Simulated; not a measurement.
Input file:

```yaml
crystal:
  lattice:
    - [4.9361088655, 0.0, 0.0]
    - [-2.4680544327, 4.2747956734, 0.0]
    - [0.0, 0.0, 8.0083514596]
  atoms:
    - { symbol: Ca, position: [0.0, 0.0, 0.0] }
    - { symbol: Mg, position: [0.3333333333, 0.6666666667, 0.6275338553] }
    - { symbol: Mg, position: [0.6666666667, 0.3333333333, 0.3724661447] }
    - { symbol: Bi, position: [0.3333333333, 0.6666666667, 0.2426595715] }
    - { symbol: Bi, position: [0.6666666667, 0.3333333333, 0.7573404285] }
basis:
  ecutwfc: 420
kpoints:
  mp_grid: { grid: [9, 9, 6] }
hamiltonian:
  xc: pbe
scf:
  occupations: { method: gaussian, width: 0.02 }
output:
  forces: true
  stress: true
  eigenvalues: true
relax:
  adjacent_minimum: "off"
  f_tol: 0.01
  max_steps: 30
  cell: { stress_tol: 0.1, fix: [volume] }
```

Run as
```bash
dft run input.yaml --threads 1 --pin off --max-ram 2560MiB --backend cpu --events-out ev --progress --plain --runs-dir out
```

These are results of DFT PBE, scalar-relativistic, plane waves, PAW, not measurements.

From the run's log, abridged:

```
Pseudopotentials: kind: paw
Pseudopotential: Ca, paw, valence charge 10, recommended cutoff 420 eV (normal)
Pseudopotential: Mg, paw, valence charge 10, recommended cutoff 420 eV (normal)
Pseudopotential: Bi, paw, valence charge 15, recommended cutoff 420 eV (normal)
Functional definition: PBE
Crystal: 5 atoms, lattice volume = 168.983 Å³
Basis set: ecut = 420 eV, 3321 PW (Γ), exchange–correlation on 72×72×108 points (8 copies of the dense FFT grid, shifted against one another)
Bands: 36, of which v1, the nominal top of the filled ones, is band 30 counted from 1 (29 counted from 0)
Symmetry: 12 space group operations
Space group: P-3m1 (ITA 164), of the structure as read, at distance tolerance 5.5e-5 Å
k-points: 62 of 486
Initial density: superposition of atomic densities (neutral atoms: chi_scale 0, normalization atom), corrected by the library's trained network
Initial wavefunctions: pseudopotential atomic-orbital guess
Functional: x = pbe(κ = 0.804, μ = 0.21951497), c = pbe(β = 0.06672455)
SCF iter   1: F=—  HF=-30460.204320 eV  |F-HF|=—  |Δ(HF+E_count)|=         —  Δρ=1.74e-3  dr2=1.37e-2  ethr=1.77e-3  ⟨swp⟩=10.2  Hψ=12403  notcnv=0
SCF iter   2: F=—  HF=-30460.204158 eV  |F-HF|=—  |Δ(HF+E_count)|=   1.62e-4  Δρ=1.05e-3  dr2=3.91e-3  ethr=2.29e-5  ⟨swp⟩=2.9  Hψ=4036  notcnv=0  defer=101
SCF iter   3: F=—  HF=-30460.203674 eV  |F-HF|=—  |Δ(HF+E_count)|=   4.84e-4  Δρ=4.09e-4  dr2=6.49e-4  ethr=6.52e-6  ⟨swp⟩=2.0  Hψ=2795  notcnv=0  defer=101
SCF iter   4: F=—  HF=-30460.203693 eV  |F-HF|=—  |Δ(HF+E_count)|=   1.93e-5  Δρ=1.19e-4  dr2=5.38e-5  ethr=1.08e-6  ⟨swp⟩=2.0  Hψ=2528  notcnv=0  defer=101
SCF iter   5: F=—  HF=-30460.203768 eV  |F-HF|=—  |Δ(HF+E_count)|=   7.55e-5  Δρ=3.34e-5  dr2=3.87e-6  ethr=8.97e-8  ⟨swp⟩=2.0  Hψ=3375  notcnv=0  defer=101
SCF iter   6: F=—  HF=-30460.203772 eV  |F-HF|=—  |Δ(HF+E_count)|=   3.17e-6  Δρ=1.04e-5  dr2=3.69e-7  ethr=6.44e-9  ⟨swp⟩=2.8  Hψ=3835  notcnv=0  defer=101
SCF iter   7: F=-30460.203772 eV  HF=-30460.203772 eV  |F-HF|=6.19e-8  |Δ(HF+E_count)|=   2.71e-7  Δρ=3.67e-6  dr2=4.57e-8  ethr=1.67e-10  ⟨swp⟩=10.5  Hψ=10823  notcnv=0
SCF 1 converged in 7 iterations: F = -30460.203772 eV  dr2 = 4.57e-8
relax step   1: F+E_penalty+E_count = -30460.20377200 eV  Δ(F+E_penalty+E_count) = +0.000e0 eV  max|allowed force component| = 6.605e-2 eV/Å  Δτ_max = 0.0000 Å  P = -2.774 GPa  Ω = 168.983 Å³  fix = [volume]  reactions: volume -2.774 GPa (7 SCF iters, dr2 threshold 1.00e-7 eV, accepted)
Basis set: ecut = 420 eV, 3333 PW (Γ), exchange–correlation on 72×72×108 points (8 copies of the dense FFT grid, shifted against one another)
Initial density: handed on by an earlier stage of this run
Initial wavefunctions: those handed on with the density
SCF iter   1: F=—  HF=-30460.205186 eV  |F-HF|=—  |Δ(HF+E_count)|=         —  Δρ=7.08e-4  dr2=9.15e-4  ethr=1.49e-6  ⟨swp⟩=3.0  Hψ=13132  notcnv=0
SCF iter   2: F=—  HF=-30460.204922 eV  |F-HF|=—  |Δ(HF+E_count)|=   2.64e-4  Δρ=3.29e-4  dr2=1.78e-4  ethr=1.49e-6  ⟨swp⟩=2.0  Hψ=3202  notcnv=0
SCF iter   3: F=—  HF=-30460.204893 eV  |F-HF|=—  |Δ(HF+E_count)|=   2.84e-5  Δρ=6.12e-5  dr2=5.58e-6  ethr=2.97e-7  ⟨swp⟩=2.0  Hψ=3320  notcnv=0
SCF iter   4: F=—  HF=-30460.204894 eV  |F-HF|=—  |Δ(HF+E_count)|=   3.11e-7  Δρ=1.63e-5  dr2=8.01e-7  ethr=9.29e-9  ⟨swp⟩=2.0  Hψ=3087  notcnv=0
SCF iter   5: F=-30460.204894 eV  HF=-30460.204894 eV  |F-HF|=4.00e-8  |Δ(HF+E_count)|=   2.02e-7  Δρ=4.70e-6  dr2=1.04e-7  ethr=4.55e-10  ⟨swp⟩=7.6  Hψ=9797  notcnv=0
SCF 2 converged in 5 iterations: F = -30460.204894 eV  dr2 = 1.04e-7
relax step   2: F+E_penalty+E_count = -30460.20489391 eV  Δ(F+E_penalty+E_count) = -1.122e-3 eV  max|allowed force component| = 1.836e-2 eV/Å  Δτ_max = 0.0210 Å  P = -2.700 GPa  Ω = 168.983 Å³  energy of the carried Pulay correction = +4.538e-18 eV  fix = [volume]  reactions: volume -2.700 GPa (5 SCF iters, dr2 threshold 2.73e-7 eV, accepted)
SCF iter   1: F=—  HF=-30460.204928 eV  |F-HF|=—  |Δ(HF+E_count)|=         —  Δρ=1.30e-4  dr2=3.32e-5  ethr=4.72e-8  ⟨swp⟩=3.3  Hψ=11423  notcnv=0
SCF iter   2: F=—  HF=-30460.204966 eV  |F-HF|=—  |Δ(HF+E_count)|=   3.71e-5  Δρ=6.19e-5  dr2=6.37e-6  ethr=4.72e-8  ⟨swp⟩=2.0  Hψ=3348  notcnv=0
SCF iter   3: F=—  HF=-30460.204984 eV  |F-HF|=—  |Δ(HF+E_count)|=   1.82e-5  Δρ=1.38e-5  dr2=3.55e-7  ethr=1.06e-8  ⟨swp⟩=2.0  Hψ=3336  notcnv=0
SCF iter   4: F=—  HF=-30460.204984 eV  |F-HF|=—  |Δ(HF+E_count)|=   2.58e-8  Δρ=3.30e-6  dr2=3.46e-8  ethr=5.91e-10  ⟨swp⟩=2.9  Hψ=3482  notcnv=0
SCF iter   5: F=-30460.204984 eV  HF=-30460.204984 eV  |F-HF|=5.97e-10  |Δ(HF+E_count)|=  8.08e-10  Δρ=8.72e-7  dr2=3.10e-9  ethr=3.51e-11  ⟨swp⟩=5.7  Hψ=8687  notcnv=0
SCF 3 converged in 5 iterations: F = -30460.204984 eV  dr2 = 3.10e-9
relax step   3: F+E_penalty+E_count = -30460.20498372 eV  Δ(F+E_penalty+E_count) = -8.981e-5 eV  max|allowed force component| = 1.119e-3 eV/Å  Δτ_max = 0.0037 Å  P = -2.713 GPa  Ω = 168.983 Å³  fix = [volume]  reactions: volume -2.713 GPa (5 SCF iters, dr2 threshold 2.11e-8 eV, accepted)
Initial wavefunctions: pseudopotential atomic-orbital guess (no wavefunctions were taken with the density)
SCF iter   1: F=—  HF=-30460.204917 eV  |F-HF|=—  |Δ(HF+E_count)|=         —  Δρ=7.92e-6  dr2=1.19e-8  ethr=1.10e-6  ⟨swp⟩=3.1  Hψ=17693  notcnv=0
SCF iter   2: F=—  HF=-30460.204981 eV  |F-HF|=—  |Δ(HF+E_count)|=   6.41e-5  Δρ=4.07e-6  dr2=3.53e-9  ethr=1.98e-11  ⟨swp⟩=4.2  Hψ=7019  notcnv=0
SCF iter   3: F=—  HF=-30460.204981 eV  |F-HF|=—  |Δ(HF+E_count)|=   3.44e-7  Δρ=2.48e-6  dr2=1.29e-9  ethr=5.89e-12  ⟨swp⟩=2.8  Hψ=3723  notcnv=0
SCF iter   4: F=-30460.204981 eV  HF=-30460.204981 eV  |F-HF|=8.91e-10  |Δ(HF+E_count)|=   2.09e-7  Δρ=3.18e-7  dr2=1.55e-10  ethr=1.00e-12  ⟨swp⟩=4.4  Hψ=10392  notcnv=0
SCF 4 converged in 4 iterations: F = -30460.204981 eV  dr2 = 1.55e-10
SCF converged after 4 iterations
Free energy (F): -30460.204981 eV
Harris-Foulkes:  -30460.204981 eV  (|F-HF|=8.91e-10)
Internal energy: -30460.204981 eV  (E = F + TS)
E sigma→0 (E₀):  -30460.204981 eV
Fermi energy:    6.399735 eV
--- Per-component energies (eV) ---
  E_band       = -1166.696454
  E_kinetic    = 1031.401756
  E_local      = -7720.774936  (includes V_loc(G=0)·N_el)
  E_nonlocal   = 1369.403894
  E_hartree    = 2689.680216
  E_xc         = -493.758032
  E_vxc        = -529.763931  (∫ρ·V_xc dr)
  E_paw        = -22772.021687  (= ΣΔE_a)
  E_vpaw       = -696.322421  (= ΣTr[D̂ρ^β])
  E_aug_tail   = -0.000889  (compensation charges beyond the density's cutoff)
  E_ewald      = -4564.135303
  E_smearing   =  0.000000  (= −TS)
--- Forces (eV/Å), atoms counted from 1 ---
  atom   1  Ca     0.00000000     0.00000000     0.00000000
  atom   2  Mg     0.00000000     0.00000000     0.00111740
  atom   3  Mg     0.00000000     0.00000000    -0.00111740
  atom   4  Bi     0.00000000     0.00000000    -0.00065902
  atom   5  Bi     0.00000000     0.00000000     0.00065902
--- Stress (GPa, compression-positive) ---
       -2.719243       0.000000       0.000000
        0.000000      -2.719243       0.000000
        0.000000       0.000000      -2.700422
  P = ⅓ Tr σ = -2.7130 GPa (-27.130 kbar)
--- Band table (eV; the first three rows and the last of 62) ---
  k-point 0: bands = ["-70.0774", "-70.0770", "-36.8330", "-36.8330", "-36.8308", "-36.8308", "-36.8302", "-36.8280", "-35.6487", "-16.6320", "-16.6285", "-16.6285", "-15.5191", "-15.5191", "-15.5109", "-15.5109", "-15.5081", "-15.5067", "-15.4928", "-15.4928", "-15.4907", "-15.4907", "-4.2776", "-3.7627", "2.4929", "5.3620", "5.3620", "6.2862", "6.2862", "6.3370", "6.4624", "7.0287", "8.4545", "8.6350", "8.6350", "9.0740"]
  k-point 1: bands = ["-70.0774", "-70.0770", "-36.8330", "-36.8330", "-36.8308", "-36.8308", "-36.8302", "-36.8280", "-35.6487", "-16.6320", "-16.6285", "-16.6285", "-15.5188", "-15.5188", "-15.5112", "-15.5112", "-15.5081", "-15.5067", "-15.4928", "-15.4928", "-15.4908", "-15.4908", "-4.2481", "-3.8021", "2.6223", "5.4058", "5.4058", "5.4762", "6.1994", "6.1994", "7.0213", "7.2557", "8.6150", "8.6220", "8.6220", "9.1683"]
  k-point 2: bands = ["-70.0774", "-70.0770", "-36.8330", "-36.8330", "-36.8308", "-36.8308", "-36.8302", "-36.8280", "-35.6487", "-16.6320", "-16.6285", "-16.6285", "-15.5181", "-15.5181", "-15.5119", "-15.5119", "-15.5079", "-15.5069", "-15.4928", "-15.4928", "-15.4908", "-15.4908", "-4.1656", "-3.9040", "2.9726", "4.6324", "5.5299", "5.5299", "5.9967", "5.9967", "7.0959", "7.6734", "8.5703", "8.5703", "9.1298", "9.4784"]
  k-point 61: bands = ["-70.0772", "-70.0772", "-36.8333", "-36.8326", "-36.8326", "-36.8305", "-36.8285", "-36.8285", "-35.6484", "-16.6343", "-16.6321", "-16.6321", "-15.5171", "-15.5155", "-15.5155", "-15.5111", "-15.5053", "-15.5053", "-15.4915", "-15.4908", "-15.4903", "-15.4903", "-3.6709", "-3.6709", "2.8564", "2.8564", "3.8365", "3.9184", "5.2606", "5.2606", "7.9588", "7.9588", "9.0402", "9.3766", "9.6067", "9.6067"]
--- Relaxed structure (3 steps of the walk, 3 accepted, 1 SCFs on fresh bases) ---
  F+E_penalty+E_count = -30460.20498115 eV   max|allowed force component| = 1.117e-3 eV/Å   (the final SCF, on the basis selected at the relaxed cell)
  cell:  # Å, volume = 168.9831 Å³
    - [4.93042866, 0.0, 0.0]
    - [-2.46521433, 4.26987647, 0.0]
    - [0.0, 0.0, 8.02681446]
  atoms:
    - { symbol: Ca, position: [0.0, 0.0, 0.0] }
    - { symbol: Mg, position: [0.33333333, 0.66666666, 0.62729462] }
    - { symbol: Mg, position: [0.66666666, 0.33333333, 0.37270537] }
    - { symbol: Bi, position: [0.33333333, 0.66666666, 0.24480839] }
    - { symbol: Bi, position: [0.66666666, 0.33333333, 0.75519160] }
```

The relaxation met its thresholds.

Time: 70 s on 1 thread of Arm Neoverse V2 (shared host), peak memory 0.58 GiB.

Spin–orbit coupling is left out, which can shift energies with elements as heavy as these.